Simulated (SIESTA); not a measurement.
The system is Mn3Si.

```
Mn Si
1.0
     0.00000    2.86100    2.86100
     2.86100    0.00000    2.86100
     2.86100    2.86100    0.00000
Mn Si
3 1
Direct
  0.75000 0.75000 0.75000
  0.25000 0.25000 0.25000
  0.50000 0.50000 0.50000
  0.00000 0.00000 0.00000
```

Base run:

* Program: SIESTA 5.4.2
* Functional: PBE
* Potentials or basis: PseudoDojo 0.4 standard (PBE files)
* Basis: DZP (energy shift 0.003 Ry; two zetas on semicore shells)
* Grid cutoff: 800 Ry
* Energy shift: 0.003 Ry
* k mesh: 6 × 6 × 6
* Occupations: fermi-dirac, width 0.05 eV
* Spin: collinear spin, ferromagnetic start
* Starting moments: [4.0, 4.0, 4.0, 0.0] μB
* Fixed moment: 12 μB

Its results: pressure 51.1 GPa; site moments Mn +3.86, +4.20; Si +0.08 μB.

Task: The run is repeated on the same cell with these changes: fixed moment from 12 μB to 3 μB. What comes out?

Result: Pressure -11.3 GPa; site moments Mn +0.47, +2.15; Si -0.09 μB.

Caveats: short orbitals over semicore shells can move pressures by several GPa; the basis of atomic orbitals isn't converged, which shifts pressures, moduli and gaps; the total moment is fixed, so each spin has its own Fermi level; the pressure on the cell as given is tens of GPa (some runs); the moment is held away from its start (some runs).

Run times: of two timed runs behind this (PBE single point; inputs of 4 atoms), the shorter took 2.4 min of wall time and the longer 3.2 min, on one thread of Intel Xeon 6975P-C (Granite Rapids). Launch command: `siesta Mn3Si.fdf > Mn3Si.out 2>&1`. The hosts were shared, so the times are rough.
